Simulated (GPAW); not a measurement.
The system is GaP.

```
Ga P
1.0
     3.84172    0.00000    0.00000
    -1.92086    3.32703    0.00000
     0.00000    0.00000    6.33293
Ga P
2 2
Direct
  0.33333 0.66667 0.00005
  0.66667 0.33333 0.50005
  0.33333 0.66667 0.37395
  0.66667 0.33333 0.87395
```

Measurements of this composition are mostly on another form, of space group No. 216.

Program: GPAW 26.7.0. Alike in all runs: cell as given; smearing fermi-dirac 0.05 eV.

Question: Order these runs on this cell by their band gap on the k mesh, lowest first.
A. level LDA; potentials or basis the program's PAW data sets (release 1.2.1) made for this functional, pw; spin off; k mesh 7 × 7 × 4; cutoff (eV) 500; maxiter 120
B. level TPSS; potentials or basis GPAW PAW data sets (gpaw-data 1.2.1), pw; spin SOC, no magnetisation; k mesh 6 × 6 × 3; cutoff (eV) 600; eigensolver davidson; maxiter 150; band path GMKGALHA,LM,KH; band points 80; spin axis theta (degrees) 54.7
C. level MS2; potentials or basis GPAW PAW data sets (gpaw-data 1.2.1), pw; spin SOC, no magnetisation; k mesh 6 × 6 × 3; cutoff (eV) 600; maxiter 150; band path GMKGALHA,LM,KH; band points 80; spin axis theta (degrees) 0

Answer: A (1.25 eV), B (1.49 eV), C (1.82 eV).

Caveats: spin-orbit coupling was added after a scalar SCF, so levels and gaps hold it while energy, forces, pressure and moments don't (some runs); this program's spin-orbit splittings come out too wide for heavy elements (some runs); an odd mesh through Γ misses points on the zone boundary, where band edges often lie (some runs).

A k mesh can miss the band edges, odd and even meshes differently.

Wall time of the runs with 4 atoms in the input: LDA single point, 16 s on one thread of Arm Neoverse V1; TPSS band structure, 2.5 min on one thread of AMD EPYC 7R13 (Zen 3); MS2 band structure, 3.7 min on one thread of Intel Xeon Platinum 8259CL (Skylake/Cascade Lake). The times give a sense of scale, and aren't a controlled comparison. The hosts were shared with other jobs, which can slow a run.
